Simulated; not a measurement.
Method: DFT, r2SCAN, PAW with the program's default frozen-core files, scalar-relativistic.

Fixed geometries (conventional cell, sites, source; prototypes and MP cells may be hypothetical) and settings:

InPd3: I4/mmm, a = 4.13 Å, b = 4.13 Å, c = 7.52 Å, α = 90.00°, β = 90.00°, γ = 90.00°; In 2a (0.000 0.000 0.000), Pd 4d (0.000 0.500 0.250), Pd 2b (0.500 0.500 0.000); MP-relaxed cell mp-1007664; 12×12×12 k mesh, smearing 0.05 eV, no spin
TaInS2: P-6m2, a = 3.32 Å, b = 3.32 Å, c = 8.83 Å, α = 90.00°, β = 90.00°, γ = 120.00°; Ta 1b (0.000 0.000 0.500), In 1e (0.667 0.333 0.000), S 2i (0.667 0.333 0.676); MP-relaxed cell mp-22332; 14×14×5 k mesh, smearing 0.05 eV, no spin
NbInS2: P-6m2, a = 3.38 Å, b = 3.38 Å, c = 8.20 Å, α = 90.00°, β = 90.00°, γ = 120.00°; Nb 1b (0.000 0.000 0.500), In 1a (0.000 0.000 0.000), S 2h (0.333 0.667 0.691); MP-relaxed cell mp-20621; 14×14×5 k mesh, smearing 0.05 eV, no spin
InTe: Fm-3m, a = 6.24 Å, b = 6.24 Å, c = 6.24 Å, α = 90.00°, β = 90.00°, γ = 90.00°; In 4a (0.000 0.000 0.000), Te 4b (0.500 0.000 0.000); MP-relaxed cell mp-2597; 9×9×9 k mesh, smearing 0.08 eV, no spin

Semilocal functionals give too small gaps and can close them; gaps under 0.4 eV may also close off the mesh.

Spin–orbit coupling is left out, though it moves levels of the heavy atoms by tenths of an eV or more.

The table gives the Bader charge on In.

| compound | charge | gap |
| --- | --- | --- |
| InPd3 (I4/mmm) | +0.82 e | none |
| TaInS2 (P-6m2) | +0.37 e | none |
| NbInS2 (P-6m2) | +0.54 e | none |
| InTe (Fm-3m) | +0.68 e | none |

Time and hardware: 4 timed runs behind this (inputs of 2 to 4 atoms) needed 25 s to 2.1 min of wall time each, on one thread (processor not recorded). Launch command of the longest: `dft run input.yaml --threads 1 --pin off --max-ram 4096MiB --backend cpu --events-out ev --progress --plain --runs-dir out`. The program was a development build.
